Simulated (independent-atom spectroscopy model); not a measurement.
Calculated for a thin film: kinematic factor at the mean atomic weight, Rutherford cross section in the laboratory frame with L'Ecuyer screening, area = atoms × cross section. Energy loss, isotope splitting and nuclear resonances are left out, resolution is ideal, and atoms about as light as the ion give no peak. Conditions: 0.3 MeV ¹H ions, scattering angle 150°.

Problem. Which composition gives this spectrum?

| energy (keV) | relative intensity |
| --- | --- |
| 257.0 | 7.5 |
| 292.7 | 100.0 |

In this model the signal per atom, relative to the largest, is 0.0376 for the peak at 257.0, 1.00 for the peak at 292.7.

A. EuMg₂
B. Eu₃Mg
C. EuMg₅
D. Eu₂Mg

Solution. A. Assignments: 257.0 Mg, 292.7 Eu. Intensity over signal per atom gives Mg 7.5/0.0376 ≈ 200, Eu 100.0/1.00 ≈ 100, in the ratio 2 : 1.
